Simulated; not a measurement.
# MgAl2S4, one structure, two calculations

Cell: a Materials Project structure (computed, not necessarily an observed phase).

```cif
data_MgAl2S4
_symmetry_space_group_name_H-M 'Fd-3m:1'
_symmetry_Int_Tables_number 227
_cell_length_a 10.1767
_cell_length_b 10.1767
_cell_length_c 10.1767
_cell_angle_alpha 90.000
_cell_angle_beta 90.000
_cell_angle_gamma 90.000
loop_
_atom_site_label
_atom_site_type_symbol
_atom_site_symmetry_multiplicity
_atom_site_Wyckoff_symbol
_atom_site_fract_x
_atom_site_fract_y
_atom_site_fract_z
Mg Mg 8 a 0.7500 0.7500 0.2500
Al Al 16 d 0.3750 0.1250 0.8750
S S 32 e 0.6131 0.8869 0.1131
```

One atom of each set is listed; the run and its k-mesh use a cell of 14 atoms with edges of 7.20, 7.20, 7.20 Å.

First run. The numbers come from a DFT calculation (PBE, plane waves and PAW, scalar-relativistic, 420 eV cutoff, Γ-centred 5×5×5 k-points, Fermi–Dirac smearing 0.02 eV).

```tsv
site	V_zz (10²¹ V/m²)	η
Al	-0.30	0.00
S	-1.57	0.00
```

Second run. The same atoms and settings, except that the functional is r2SCAN and the cutoff is 500 eV.

(1) What does the second run give?

## Answers

(1) 

```
site   V_zz     η  change of V_zz
  Al  -0.31  0.00           -0.01
   S  -1.66  0.00           -0.09
```

The largest change of V_zz is on S, from -1.57 to -1.66. In per cent, |V_zz| changes by +6 on S (all sites that start above 0.5). Sites without a gradient aren't listed.

For the second run: With these PAW files V_zz is typically within 2 to 3 % of all-electron values, but misses above 10 % occur on Al.

Timing: of two timed runs behind this (inputs of 14 atoms), the shorter took 9 s of wall time and the longer 16 s, on one thread of Intel Xeon 6975P-C (Granite Rapids). Launch command: `dft run input.yaml --threads 1 --pin off --max-ram 2560MiB --backend cpu --events-out ev --progress --plain --runs-dir out`. The hosts were shared, so the times are rough. The program was a development build.
